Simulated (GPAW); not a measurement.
HgS: Fermi surface with vdW-DF2

The system is HgS.

```
Hg S
1.0
     4.13778    0.00000    0.00000
     2.06889    3.58342    0.00000
     2.06889    1.19447    3.37848
Hg S
1 1
Direct
  0.00000 0.00000 0.00000
  0.75000 0.75000 0.75000
```

Measurements of this composition are mostly on another form, of space group No. 152.

```json
{"Program": "GPAW 26.7.0", "Task": "Fermi surface", "Functional": "vdW-DF2", "Potentials or basis": "GPAW PAW data sets (gpaw-data 1.2.1)", "Cutoff": "660 eV", "Basis": "pw", "k mesh": "4 × 4 × 4", "Occupations": "fermi-dirac, width 0.01 eV", "Spin": "no spin polarisation", "Maxiter": "60", "Fermi k mesh": "6 × 6 × 6", "Eigensolver": "davidson niter=4"}
```

| Item | Value |
| --- | --- |
| Band gap on the k mesh | none (metal or under the smearing width) |

Levels at points of the mesh, in eV from the Fermi level:
```tsv
k point	band 9	band 10	band 11	band 12	band 13	band 14
(0.00, 0.00, 0.00)	-6.33	-0.45	-0.01	-0.01	-0.01	6.11
(0.50, 0.50, 0.00)	-5.92	-4.76	-2.29	-2.29	3.30	3.37
(0.50, 0.50, 0.50)	-5.93	-5.38	-0.96	-0.96	1.66	6.74
```

Wall time 16 s on 1 thread of Arm Neoverse V1 (shared host), peak memory 0.2 GiB.

Caveat: the k mesh is coarse (spacing up to 0.46 Å⁻¹), so the values aren't converged. The run has no spin-orbit coupling, so splittings on Hg are missing.
